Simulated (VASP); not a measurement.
# NdAl: electric field gradients with revPBE

Crystal: NdAl.

```
Nd Al
1.0
     3.73000    0.00000    0.00000
     0.00000    3.73000    0.00000
     0.00000    0.00000    3.73000
Nd Al
1 1
Direct
  0.50000 0.50000 0.50000
  0.00000 0.00000 0.00000
```

```yaml
Program: VASP 6.6.1
Task: electric field gradients
Functional: revPBE
Potentials_or_basis: VASP PAW PBE potentials, release 64 (Nd_3, Al), 4f in core
Cutoff: 600 eV
k_mesh: 7 × 7 × 7
Occupations: gaussian, width 0.05 eV
Spin: collinear spin, ferromagnetic start
Starting_moments: "[3.0, 0.0] μB"
Further_INCAR_settings: ALGO = Normal; EDIFF = 1e-08
```

| Quantity | Value |
| --- | --- |
| Pressure | 0.8 GPa |
| Band gap on the k mesh | none (metal or under the smearing width) |
| Net moment | 0.00 μB per cell |
| Valence electrons inside the program's atomic spheres | Nd 8.88; Al 0.79 |

Levels at points of the mesh, in eV from the Fermi level:
Spin up:
```csv
k point,band 4,band 5,band 6,band 7,band 8,band 9,band 10,band 11
"(0.00, 0.00, 0.00)",-18.84,-7.08,-0.93,-0.93,3.17,3.17,3.17,3.84
```
Spin down:
```csv
k point,band 3,band 4,band 5,band 6,band 7,band 8,band 9,band 10,band 11,band 12
"(0.00, 0.00, 0.00)",-18.84,-18.84,-7.08,-0.93,-0.93,3.17,3.17,3.17,3.84,3.84
```

Electric field gradients, principal values (V/Å²):
```csv
atom,Vxx,Vyy,Vzz
1 Nd,0.000,0.000,0.000
2 Al,0.000,0.000,0.000
```

Run time: 70 s on 1 thread of AMD EPYC 7571 (shared host), peak memory 0.17 GiB.

Caveat: the magnetic or orbital state may not be the lowest; the PAW data sets were made with another functional, which shifts forces and pressure a little; spin-orbit coupling is left out, which moves the levels of the heavy elements; the 4f electrons are frozen in the core as for a trivalent ion, so they carry no moment and show no levels. The state reached can hang on the start; a lower one may exist.
